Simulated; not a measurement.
# Ti₃In, space group Fm-3m: a charge-density difference against the sublattices

Computed with the DFT code, driven from Python.

The cells in order, each with its output:

```python
import dft as az
import numpy as np
```

```python
vectors0 = np.array([
    [0.0, 3.321058, 3.321058],
    [3.321058, 0.0, 3.321058],
    [3.321058, 3.321058, 0.0],
])
sites = [
    ('Ti', [0.75, 0.75, 0.75]),
    ('Ti', [0.0, 0.0, 0.0]),
    ('Ti', [0.25, 0.25, 0.25]),
    ('In', [0.5, 0.5, 0.5]),
]


def on_lattice(cell):
    crystal = az.Crystal(lattice=az.Lattice.of(cell))
    for symbol, position in sites:
        crystal = crystal.atom(symbol, position)
    return crystal
```

```python
# same cell, cutoff and mesh for the crystal and its parts
def solve(crystal):
    return (
        crystal.calculation()
        .functional('PBEsol')
        .occupations('cold', width=0.1)  # fractional filling near the Fermi level
        .basis(460, grid_basis='typed')
        .kpoints(6, 6, 6)
        .density()  # keep the density on its grid
        .run(threads=1)
    )
```

```python
whole = solve(on_lattice(vectors0))
difference = whole.density().channels[0].density_e_per_ang3.copy()
binding = whole.report['free_energy_ev']
for element in ['Ti', 'In']:
    part = az.Crystal(lattice=az.Lattice.of(vectors0))
    for symbol, position in sites:
        if symbol == element:
            part = part.atom(symbol, position)
    alone = solve(part)
    difference -= alone.density().channels[0].density_e_per_ang3
    binding -= alone.report['free_energy_ev']
    print(f'{element} sublattice: {alone.report["n_electrons"]:g} electrons, {alone.report["n_iterations"]} iterations')

voxel = abs(np.linalg.det(vectors0)) / difference.size
print(f'energy of the crystal less its unpolarised sublattices: {binding / len(sites):.4f} eV/atom')
print(f'net charge of the difference {difference.sum() * voxel:.5f} e, charge rearranged {0.5 * np.abs(difference).sum() * voxel:.3f} e')
print(f'extremes {difference.min():.4f} and {difference.max():.4f} e/A^3')
for (symbol, position) in sites:
    index = tuple(int(round(p * n)) % n for p, n in zip(position, difference.shape))
    print(f'  change of the pseudo-density at the grid point nearest {symbol}: {difference[index]:+.4f} e/A^3')
profile = difference.mean(axis=(0, 1))
print('planar mean along the third vector:', np.round(profile[:: max(len(profile) // 12, 1)], 4))
```

    Ti sublattice: 36 electrons, 8 iterations
    In sublattice: 13 electrons, 7 iterations
    energy of the crystal less its unpolarised sublattices: -1.3159 eV/atom
    net charge of the difference 0.00000 e, charge rearranged 0.528 e
    extremes -0.0972 and 0.0940 e/A^3
      change of the pseudo-density at the grid point nearest Ti: -0.0358 e/A^3
      change of the pseudo-density at the grid point nearest Ti: -0.0441 e/A^3
      change of the pseudo-density at the grid point nearest Ti: -0.0358 e/A^3
      change of the pseudo-density at the grid point nearest In: +0.0940 e/A^3
    planar mean along the third vector: [-0.0026 -0.0046  0.0006  0.0046  0.0002 -0.      0.0011 -0.      0.0002
      0.0046  0.0006 -0.0046]

Notes:
- The mesh is modest for a metal, so energies can be off by several to tens of meV an atom and pressures by half a GPa or more; differences at equal mesh fare better.
- The fields are valence quantities on the plane-wave grid; their values near the nuclei depend on the potentials.
- The structure comes from a database of computed cells and needn't be a stable or known phase.
- Charge moved counts every rearrangement, bonding and polarisation too, and is no transfer between atoms; the bare sublattices are artificial references. Values near the nuclei depend on the potentials.
- Wall time of the script: 5.2 s on 1 thread of Intel(R) Xeon(R) Platinum 8259CL CPU @ 2.50GHz (Skylake/Cascade Lake) (shared host), peak memory 0.45 GiB.
